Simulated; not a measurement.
**A trial form of Hf₃Te₂**

The calculation used an electronic-structure code, DFT PBE, scalar-relativistic, plane waves, PAW. Cutoff 420 eV, Gaussian smearing, Γ-centred meshes. Cell and atoms relax first on a coarse mesh and then on a finer one. In between, the cell is made exact in the group found at 0.06 Å. In metals the finer mesh still leaves noise of several meV/atom or more. The steps can't lower the symmetry of their start. No spin polarisation.

A trial structure of Hf₃Te₂ was built thus: random cell by space group and Wyckoff sites (P31m, No. 157). Its size is a rough estimate.

```
CELL_PARAMETERS angstrom
4.41243 0.00000 0.00000
-2.20621 3.82127 0.00000
0.00000 0.00000 8.95081
ATOMIC_POSITIONS crystal
Hf 0.56713 0.00000 0.39203
Hf 0.00000 0.56713 0.39203
Hf 0.43287 0.43287 0.39203
Te 0.33333 0.66667 0.98735
Te 0.66667 0.33333 0.98735
```

Energies over the elements count from the elements' standard structures at the same level, with no fitted energy shifts.

Task: Describe the relaxed structure.

Result: The symmetry goes from P31m (No. 157) to P-62m (No. 189). The volume per atom shrinks by 17.0 %, from 30.2 to 25.1 Å³. The shortest distance goes from 2.27 Å (Hf–Hf) to 2.90 Å (Hf–Te). The energy falls by about 3.8 eV/atom (the start's value is from the coarse mesh). The end is written in a standard setting, so origin, axes and order of atoms can differ from the start's. Conventional cell: a = 6.171 Å, c = 3.798 Å. Around Hf lie 4 Te at 2.90 Å and 2 Hf at 3.13 Å; Te has 6 Hf at 2.90 Å.

Space group P-62m (No. 189). a = 6.171 Å, b = 6.171 Å, c = 3.798 Å, α = 90.00°, β = 90.00°, γ = 120.00°
| atom | site | symmetry | x | y | z |
| --- | --- | --- | --- | --- | --- |
| Hf | 3f | m2m | 0.7068 | 0.0000 | 0.0000 |
| Te | 2d | -6.. | 0.3333 | 0.6667 | 0.5000 |

Task: Give its energy and gap.

Result: The energy over the elements is −0.18 eV/atom and the gap on the 6×6×10 mesh of the 5-atom cell is 0 eV (a metal).

The last run used Gaussian smearing of 0.10 eV. These runs have no spin–orbit coupling, which can matter for Hf and Te. The reference form of Te is held partly by dispersion forces, which this level lacks. Symmetry constrained the relaxation, so the result can be a saddle point. In all, the 4 runs took 5.4 min on 1 thread of Intel(R) Xeon(R) 6975P-C (Granite Rapids) (shared host). Another cell of Hf3Te2 relaxed alike, in I4/mmm (a Materials Project cell), lies 0.42 eV/atom lower, so this cell isn't the stable form at this level.
